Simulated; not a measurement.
**NiCl2 at several levels of theory**

One geometry, relaxed with PBE+D3(BJ), and single points on it; plane waves with PAW potentials, scalar-relativistic unless the row names spin-orbit coupling. Collinear spin, ending at 2.0 μB a primitive cell. Meshes are on the primitive cell of 3 atoms. Gaps are the least over mesh and band path; pressure is positive in compression. Smearing is Gaussian, 0.02 eV. Rows that don't name D3 lack it, which shows in their pressure.

```cif
data_structure
_symmetry_space_group_name_H-M 'P 1'
_symmetry_Int_Tables_number 1
_cell_length_a 6.0672
_cell_length_b 6.0672
_cell_length_c 6.0672
_cell_angle_alpha 33.056
_cell_angle_beta 33.056
_cell_angle_gamma 33.056
_cell_volume 59.14
loop_
_atom_site_label
_atom_site_type_symbol
_atom_site_fract_x
_atom_site_fract_y
_atom_site_fract_z
_atom_site_occupancy
Ni1 Ni 0.00000 0.00000 0.00000 1
Cl1 Cl 0.25712 0.25712 0.25712 1
Cl2 Cl 0.74288 0.74288 0.74288 1
```

```
     level cutoff (eV) k mesh gap (eV) pressure (GPa) largest moment (μB) rough cost with bands (core-min)
PBE+D3(BJ)          420   9×9×9      1.05             0.0                 1.47                               0.7
```

**Question.** What do r2SCAN, LDA give on the same cell?

**Answer.**
| level | cutoff (eV) | k mesh | gap (eV) | pressure (GPa) | largest moment (μB) | rough cost with bands (core-min) |
| --- | --- | --- | --- | --- | --- | --- |
| r2SCAN | 500 | 9×9×9 | 2.23 | 1.3 | 1.59 | 1.6 |
| LDA | 420 | 9×9×9 | 0.60 | -5.3 | 1.41 | 0.8 |

The state reached may not be the lowest one. The cell holds one magnetic atom, so it can only be ferromagnetic; an antiferromagnetic order may lie lower.